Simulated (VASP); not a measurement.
The system is LaTe.

```xyz
2
Lattice="0.0000 3.2180 3.2180 3.2180 0.0000 3.2180 3.2180 3.2180 0.0000" Properties=species:S:1:pos:R:3 pbc="T T T"
La    0.0000    0.0000    0.0000
Te    3.2180    3.2180    3.2180
```

| Item | Value |
| --- | --- |
| Program | VASP 6.6.1 |
| Task | relaxation of cell and atoms |
| Functional | revPBE |
| Potentials or basis | VASP PAW PBE potentials, release 64 (La, Te) |
| Cutoff | 600 eV |
| k mesh | 7 × 7 × 7 |
| Occupations | fermi-dirac, width 0.05 eV |
| Spin | no spin polarisation |

At the start: pressure 2.4 GPa; volume 33.32 Å³/atom.

**Question.** Where does the relaxation end?

**Answer.** Over 3 steps the energy falls by 10.1 meV/atom and the volume is 34.75 Å³/atom (+4.3 %); space group Fm-3m (No. 225, to 0.05 Å).

Step by step:
| step | energy change (eV) | largest force (eV/Å) | pressure (GPa) | volume (Å³) |
| --- | --- | --- | --- | --- |
| 1 | 0.0000 | 0.0000 | 2.37 | 66.65 |
| 2 | -0.0115 | 0.0000 | -1.36 | 71.52 |
| 3 | -0.0203 | 0.0000 | -0.01 | 69.51 |

Final structure:
```
La Te
1.0
     0.00000    3.26337    3.26337
     3.26337    0.00000    3.26337
     3.26337    3.26337    0.00000
La Te
1 1
Cartesian
  0.0000 0.0000 0.0000
  3.2634 3.2634 3.2634
```

Caveat: the PAW data sets were made with another functional, which shifts forces and pressure a little.

Time and hardware: the revPBE cell relaxation behind this (2 atoms in its input) took 44 s (wall time) on one MPI rank of Intel Xeon Platinum 8488C (Sapphire Rapids). Command: `mpirun -np 1 vasp_std > vasp.out`. The host was shared, so the time is rough.
